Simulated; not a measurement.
A run of the program:

Contents of input.yaml:

```yaml
crystal:
  lattice:
    - [2.533, 0.0, 0.0]
    - [0.0, 2.533, 0.0]
    - [0.0, 0.0, 3.582]
  atoms:
    - { symbol: Ni, position: [0.5, 0.5, 0.5], spin: 0.38, spin_axis: [0.037, 0.252, -0.282] }
    - { symbol: Fe, position: [0.0, 0.0, 0.0], spin: 2.41, spin_axis: [-0.661, -1.447, 1.811] }
hamiltonian:
  xc: pbe
  pseudopotentials: { kind: paw }
magnetization:
  noncollinear: true
  spin_orbit: false
kpoints:
  mp_grid: { grid: [8, 8, 6] }
scf:
  occupations: { method: fermi_dirac, width: 0.05 }
output:
  forces: true
  stress: true
  eigenvalues: true
```

Potentials or basis: built-in PAW.

Run with:

```bash
$ dft run input.yaml --threads 2 --pin off --max-ram 5632MiB --backend cpu --events-out ev --progress --plain --runs-dir out
```

Hardware: 2 threads of Intel(R) Xeon(R) 6975P-C (Granite Rapids), on a shared host.

Task: Estimate the wall time of this run.

Result: Run time: 7.1 s on 2 threads of Intel(R) Xeon(R) 6975P-C (Granite Rapids) (shared host), peak memory 0.44 GiB. Counts: scf iterations 17, plane waves 451, k points 60, bands 42.
